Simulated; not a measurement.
## Energy landscape near a ZnCdS$_{2}$ structure

Method: DFT PBE, scalar-relativistic, plane waves, PAW.

Plane waves to 420 eV, a k mesh through Γ of 9×9×4 on the computed 4-atom cell and Gaussian smearing (0.02 eV); no spin polarisation.

Reference cell:

```
Zn Cd S
1.0
     4.01080    0.00000    0.00000
    -2.00540    3.47346    0.00000
     0.00000    0.00000    6.63060
Zn Cd S
1 1 2
Direct
  0.00000 0.00000 0.99976
  0.33333 0.66667 0.50562
  0.33333 0.66667 0.89201
  0.00000 0.00000 0.35460
```

Each variant moves atoms of this cell by the vectors given, if any (Å), and then applies a symmetric strain (tensor components, Cartesian axes). The reference cell isn't relaxed at this level. Energies are per atom at zero smearing, counted from the lowest variant. Pressure is positive in compression.

1. strain (xx yy zz yz xz xy, %) -0.59 -1.98 4.72 -1.30 -2.26 1.21; moves: Zn1 (0.020, 0.011, -0.060); Cd2 (-0.022, -0.012, 0.135); S3 (-0.058, -0.033, 0.013); S4 (0.060, 0.034, -0.088)
2. strain (xx yy zz yz xz xy, %) -4.11 -3.58 -3.15 0.38 -0.28 0.19; moves: Zn1 (-0.005, -0.010, 0.005); Cd2 (0.040, -0.006, -0.024); S3 (-0.026, 0.001, 0.004); S4 (-0.009, 0.016, 0.015)
3. strain (xx yy zz yz xz xy, %) -1.46 -1.46 -7.46 0.00 0.00 0.00; moves: Zn1 (0.000, 0.000, -0.013); Cd2 (0.000, 0.000, -0.173); S3 (0.000, 0.000, 0.239); S4 (0.000, 0.000, -0.052)
4. no strain; moves: S3 (0.375, 0.000, 0.000)
5. strain (xx yy zz yz xz xy, %) 0.10 0.10 -8.90 0.00 0.00 0.00; moves: Zn1 (0.000, 0.000, -0.160); Cd2 (0.000, 0.000, -0.008); S3 (0.000, 0.000, 0.085); S4 (0.000, 0.000, 0.084)

Order the variants by energy, lowest first.

1 (0.0 meV/atom), 2 (0.7 meV/atom), 5 (14.9 meV/atom), 4 (24.8 meV/atom), 3 (100.1 meV/atom). Neighbours within 1 meV/atom are level.

Order them by pressure, highest first.

3 (9.71 GPa), 2 (8.41 GPa), 5 (6.28 GPa), 4 (1.58 GPa), 1 (-1.61 GPa).

Cost: 5 timed runs behind this (PBE single point; inputs of 4 atoms) took 19 to 67 s of wall time each (median 55 s), on one thread (processor not recorded). Launch command: `dft run input.yaml --threads 1 --pin off --max-ram 1331MiB --backend cpu --events-out ev --progress --plain --runs-dir out`. The program was a development build.
